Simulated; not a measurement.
# Run on FeI2 (P-3m1) — anisotropy by the force theorem

Level of theory: DFT, PBE, all-electron PAW with datasets made for the crystal, scalar-relativistic.

Command: `dft run input.yaml --threads 2 --pin off --max-ram 6144MiB --backend cpu --events-out ev --progress --plain --runs-dir out`

```yaml
crystal:
  lattice:
    - [4.04, 0.0, 0.0]
    - [-2.02, 3.4987426313, 0.0]
    - [0.0, 0.0, 6.75]
  atoms:
    - { symbol: Fe, position: [0.0, 0.0, 0.0], spin: 3.5 }
    - { symbol: I, position: [0.3333333333, 0.6666666667, 0.25], spin: 0.2 }
    - { symbol: I, position: [0.6666666667, 0.3333333333, 0.75], spin: 0.2 }
magnetization:
  spin_polarized: true
kpoints:
  mp_grid: { grid: [8, 8, 4] }
scf:
  occupations: { method: fermi_dirac, width: 0.05 }
  lower_state_search: "off"
hamiltonian:
  xc: pbe
  pseudopotentials: { kind: all_electron, datasets: crystal }
output:
  eigenvalues: false
  eigenstates:
    nscf_kmesh: { grid: [11, 11, 6] }
    top_band: c60
    magnetocrystalline_anisotropy:
      directions: [[0.0, 0.0, 1.0], [1.0, 0.0, 0.0], [0.8660254, 0.5, 0.0]]
```

Log:

```
settings of this run that can trade accuracy for cost: output.eigenvalues: false. Do not mix this run's numbers with those of runs without the same settings; the input reference describes each key
hamiltonian.pseudopotentials.datasets: crystal makes datasets for this crystal and solves the spheres of its atoms anew in each pass: cutoff 290.0 eV, the density's 1160.0 eV; for an error of 0.50 meV an atom under PBE, 1.5 meV for the cell; an energy difference from a run of another recipe may be off by several times the error for the cell, under r2SCAN by more, where some 0.1 meV an atom stays a …
Engine: dft
Pseudopotentials: kind: all_electron
Pseudopotential: Fe, paw, valence charge 16, recommended cutoff 290 eV (normal), crystal/all_electron/pbe/scalar/gaussian/Fe, Koelling and Harmon's equation, gaussian nucleus
Pseudopotential: I, paw, valence charge 17, recommended cutoff 290 eV (normal), crystal/all_electron/pbe/scalar/gaussian/I, Koelling and Harmon's equation, gaussian nucleus
Functional definition: PBE
  parameter kappa = 0.804
  parameter beta = 0.06672455060314922
  exchange = pbe_x(kappa = kappa, mu = beta*pi^2/3)
  correlation = pbe_c(beta = beta)
Crystal: 3 atoms, lattice volume = 95.411 Å³
Basis set: ecut = 290 eV, 1099 PW (Γ), exchange–correlation on 48×48×80 points (8 copies of the dense FFT grid, shifted against one another)
Bands: 33, of which v1, the nominal top of the filled ones, is band 25 counted from 1 (24 counted from 0)
Symmetry: 12 space group operations
Space group: P-3m1 (ITA 164), of the structure as read, at distance tolerance 4.6e-5 Å
Magnetic group: BNS 164.85 (UNI 1315), of the structure as read, at distance tolerance 4.6e-5 Å
k-points: 35 of 256
Non-local potential: Fe, projectors of the file, l = 0: 3, l = 1: 3, l = 2: 2
Non-local potential: I, projectors of the file, l = 0: 1, l = 1: 1, l = 2: 2
PAW form: soft (Blöchl's): semilocal exchange-correlation on the pseudo side does not see the compensation charge
PAW one-centre angular grid: Fe, 590 points (default); XC on its mesh's 1937 points in the sphere
PAW one-centre angular grid: I, 590 points (default); XC on its mesh's 1859 points in the sphere
[...]
Fermi energy:    8.992681 eV
--- Per-component energies (eV) ---
  E_band       = -1048.396973
  E_kinetic    = 360.010903
  E_local      = -5694.595417  (includes V_loc(G=0)·N_el)
  E_nonlocal   = -1278.003604
  E_hartree    = 2735.871467
  E_xc         = -228.249622
  E_vxc        = -294.063088  (∫ρ·V_xc dr)
  E_paw        = -427879.484865  (= ΣΔE_a)
  E_vpaw       = -14737.887238  (= ΣTr[D̂ρ^β])
  E_ewald      = -5058.001936
  E_smearing   = -0.025874  (= −TS)
  E_closure    = 15124.395994  (closes the sum)
  Σ components = -421918.082954   (vs F -421918.082954, Δ=0.00e0)
  The terms above E_closure are by the made datasets' own strengths, without shells solved beside the bands.
--- Band table (eV; the first three rows and the last of 70) ---
  k-point 0 ↑: bands = ["-80.4199", "-46.5600", "-46.4321", "-46.4321", "-36.0614", "-36.0614", "-36.0613", "-36.0613", "-36.0562", "-36.0562", "-36.0554", "-36.0554", "-36.0538", "-36.0534", "-4.5538", "-3.7587", "3.6716", "5.0498", "5.0498", "5.8403", "6.0575", "6.0575", "7.7766", "7.8635", "7.8635", "8.4262", "8.4262", "11.6317", "12.9336", "15.0161"]
  k-point 1 ↑: bands = ["-80.4199", "-46.5600", "-46.4321", "-46.4321", "-36.0614", "-36.0614", "-36.0613", "-36.0613", "-36.0561", "-36.0561", "-36.0555", "-36.0555", "-36.0537", "-36.0534", "-4.4693", "-3.8769", "4.0073", "5.0563", "5.0563", "5.8546", "6.0572", "6.0572", "7.0325", "7.7813", "7.7813", "8.5166", "8.5166", "12.3118", "13.0174", "14.8983"]
  k-point 2 ↑: bands = ["-80.4199", "-46.5600", "-46.4321", "-46.4321", "-36.0614", "-36.0614", "-36.0613", "-36.0613", "-36.0559", "-36.0559", "-36.0557", "-36.0557", "-36.0536", "-36.0535", "-4.3280", "-4.0509", "4.4971", "5.0628", "5.0628", "6.0093", "6.0569", "6.0569", "6.0941", "7.7149", "7.7149", "8.5914", "8.5914", "12.9750", "13.0659", "14.7919"]
  k-point 34 ↓: bands = ["-76.5571", "-42.6997", "-42.6955", "-42.6952", "-36.0283", "-36.0282", "-36.0279", "-36.0278", "-36.0249", "-36.0248", "-36.0247", "-36.0246", "-36.0219", "-36.0219", "-3.3932", "-3.3827", "4.4896", "4.8466", "5.3182", "5.7288", "6.7646", "6.8110", "9.0394", "9.1305", "9.4324", "10.1524", "10.3636", "13.0907", "13.8496", "14.2881"]
settings of this run that can trade accuracy for cost: output.eigenvalues: false. Do not mix this run's numbers with those of runs without the same settings; the input reference describes each key
```

magnetocrystalline_anisotropy.tsv:

```
# direction_x	direction_y	direction_z	energy_mev	energy_tetrahedra_mev	beyond_first_order_mev	atom_0_mev	atom_1_mev	atom_2_mev	spread_mev	spread_tetrahedra_mev	orbital_0_along_direction_mub	orbital_1_along_direction_mub	orbital_2_along_direction_mub
# format = dft-magnetocrystalline-anisotropy/3
# nscf_kmesh_grid = 11 11 6
# nscf_kmesh_shift = 0 0 0
# n_bands = 85
# occupation_method = fermi_dirac
# smearing_width_ev = 0.05
# xc_rung = gga
# a1_ang = 4.04 0 0
# a2_ang = -2.02 3.4987 0
# a3_ang = 0 0 6.75
# atom = 0 Fe 0 0 0
# atom = 1 I 0.33333 0.66667 0.25
# atom = 2 I 0.66667 0.33333 0.75
# kernel_functional = own
# kernel_scale = 1.0075
# goldstone_residual = 0.015752
# bands_end_over_fermi_ev = 35.607
# easy_direction_run = 0
# easy_direction_tetrahedra = 0
0	0	1	0	0	0.0012991	0	0	0	0	0	0.1591	0.0097119	0.0097119
1	0	0	0.91276	1.0746	0.0017841	0.61054	0.15303	0.15303	0.20215	1.18	0.12386	0.0081987	0.0081987
0.86603	0.5	0	0.91277	1.0746	0.0017874	0.61045	0.15309	0.15309	0.19811	1.1479	0.12386	0.0081989	0.0081989
```

Site moments (μB): Fe1 3.48, I2 0.16, I3 0.16. Cell moment 4.00 μB.

The magnetic group in the log treats spin as a scalar label, without spin–orbit coupling.

The runs typed with the search for lower states off end where their start leads. The program couldn't verify every level among the many empty bands that the force theorem sums over. The magnetic state is the one that this cell and start allow. It needn't be the compound's measured order, which may need a larger cell or be absent.

It took 3 min on 2 threads of Arm Neoverse V2 (shared host), peak memory 1.5 GiB.
